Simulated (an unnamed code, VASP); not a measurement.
BiSe: VASP beside the unnamed code

```
Bi Se
1.0
     0.00000    2.97490    2.97490
     2.97490    0.00000    2.97490
     2.97490    2.97490    0.00000
Bi Se
1 1
Cartesian
  0.0000 0.0000 0.0000
  2.9749 2.9749 2.9749
```

Change from the starting cell: volume scaled by 0.98.

Alike in both runs: task single point; functional PBE; k mesh 8 × 8 × 8; occupations fermi-dirac, width 0.05 eV; no spin polarisation.

```csv
,VASP,unnamed code
version,VASP 6.6.1,unnamed code
potentials or method,"VASP PAW PBE potentials, release 64 (Bi_d, Se)",unnamed-code PAW
plane-wave cutoff (eV),520,420
valence electrons in the cell,21,31
```

|  | VASP | unnamed code | unnamed code less VASP |
| --- | --- | --- | --- |
| gap on the k mesh at the Fermi level (eV) | none | none | - |
| pressure (GPa) | 7.5 | 7.5 | 0.00 |

A gap of «none» marks a metal or a gap that the smearing closes. The two sets of potentials don't hold the same shells in valence.

Caveats: spin-orbit coupling is left out, which moves the levels of the heavy elements.

Cost of the runs:

|  | VASP | unnamed code |
| --- | --- | --- |
| wall time | not given | 2 s |
| run on | 1 core | 1 thread |
| processor | Intel Xeon Platinum 8488C (Sapphire Rapids) | Intel Xeon at 2.3 GHz |
| launch command | `mpirun -np 1 vasp_std > vasp.out` | `dft run input.yaml --threads 1 --pin off --max-ram 3584MiB --backend cpu --events-out ev --progress --plain --runs-dir out` |

Each time is that of a single run on a host shared with other jobs, which can slow it. A run may also have computed things that aren't shown. The unnamed code was a development build.
